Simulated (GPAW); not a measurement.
Runs of GPAW 26.7.0 on Mn3Si. It takes space group Fm-3m (No. 225, cubic). Conventional cell: a = 5.722 Å, b = 5.722 Å, c = 5.722 Å, α = 90.00°, β = 90.00°, γ = 90.00°. Around Mn (site symmetry -43m) lie 4 Mn at 2.48 Å and 4 Si at 2.48 Å. Around Mn (site symmetry m-3m) lie 8 Mn at 2.48 Å. Around Si (site symmetry m-3m) lie 8 Mn at 2.48 Å. 

```tsv
level	gap on the mesh (eV)	pressure (GPa)	moment (μB)	relaxed volume (Å³/atom)
PBEsol+D3(BJ)	none	0.0	1.09	10.61
PBEsol+D3(BJ)+ATM	none	-0.3	1.09	10.68
PBEsol	none	-0.1	(a)	(b)
PBEsol+D3	none	-0.3	1.09	10.67
```

Alike in all rows: task relaxation of cell and atoms; potentials or basis PAW data sets generated in the run's folder for this functional, pw; spin collinear, ferromagnetic start; cell relaxed; k mesh 6 × 6 × 6; cutoff (eV) 600; smearing fermi-dirac 0.05 eV.

**Question.** Fill in the values left out.

**Answer.** (a) 1.07; (b) 10.88.

Caveats: each step starts from the last one's moments, so a moment once lost doesn't come back; the real-space grid changes only in steps as the cell moves; pairwise dispersion overbinds metals, which lowers pressure and volume (some runs).

A gap of «none» marks a metal or a gap under the smearing width.

Run times: 4 timed runs behind this (inputs of 4 atoms) took 10 to 11 min of wall time each, on one thread of Arm Neoverse V1. Among them: PBEsol cell relaxation, 10 min; PBEsol+D3 cell relaxation, 11 min; PBEsol+D3(BJ) cell relaxation, 11 min. Each time covers all that its run computed. The hosts were shared with other jobs, which can slow a run.
